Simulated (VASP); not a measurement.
Input of a VASP 6.6.1 run:

File INCAR:

```
SYSTEM = CuO
ALGO     = Normal         ! electronic algorithm
EDIFF    = 1E-6           ! SCF threshold, eV
EDIFFG   = -0.01          ! ionic threshold
ENCUT    = 580            ! plane-wave cutoff, eV
GGA      = PE             ! functional
IBRION   = 2              ! ionic algorithm
ISIF     = 3              ! what is computed and relaxed
ISMEAR   = -1             ! smearing method
LASPH    = .TRUE.         ! aspherical terms in the spheres
LCHARG   = .FALSE.        ! write CHGCAR
LREAL    = .FALSE.        ! projectors in reciprocal space
LWAVE    = .FALSE.        ! write WAVECAR
NELM     = 100            ! most SCF steps
NSW      = 60             ! ionic steps
PREC     = Accurate       ! precision mode
SIGMA    = 0.05           ! smearing width, eV
```

KPOINTS

```
k-points
0
G
  10 10 5
  0 0 0
```

The input POSCAR:

```
CuO
1.0
    2.3446500000     -1.7134000000      0.0000000000
    2.3446500000      1.7134000000      0.0000000000
   -0.8605543552      0.0000000000      5.0594363927
Cu O
2 2
Direct
    0.4968000000      0.0032000000      0.5000000000
    0.0032000000      0.4968000000      0.0000000000
    0.4056000000      0.5714000000      0.7537000000
    0.5714000000      0.4056000000      0.2537000000
```

Potentials or basis: VASP PAW PBE potentials, release 64 (Cu, O).

Command:

```bash
$ cat potpaw_PBE.64/Cu/POTCAR potpaw_PBE.64/O/POTCAR > POTCAR
$ mpirun -np 1 vasp_std > vasp.out
```

**Question.** What does it give for the space group after relaxing (to 0.05 Å)?

**Answer.** Cccm (No. 66).

**Question.** Estimate the relaxed cell.

**Answer.** a = 2.945 Å, b = 2.945 Å, c = 5.169 Å, α = 90.12°, β = 90.12°, γ = 86.21°.

Stress tensor (GPa, compression positive):
```
 0.04  0.00 -0.07
 0.00 -0.01  0.00
-0.07  0.00 -0.03
```

Caveat: the run has no spin polarisation. Zero-point motion and thermal expansion aren't in these numbers.

Cost: the PBE cell relaxation behind this (4 atoms in its input) took 12 min (wall time) on one MPI rank of Intel Xeon 6975P-C (Granite Rapids). The host was shared with other jobs.
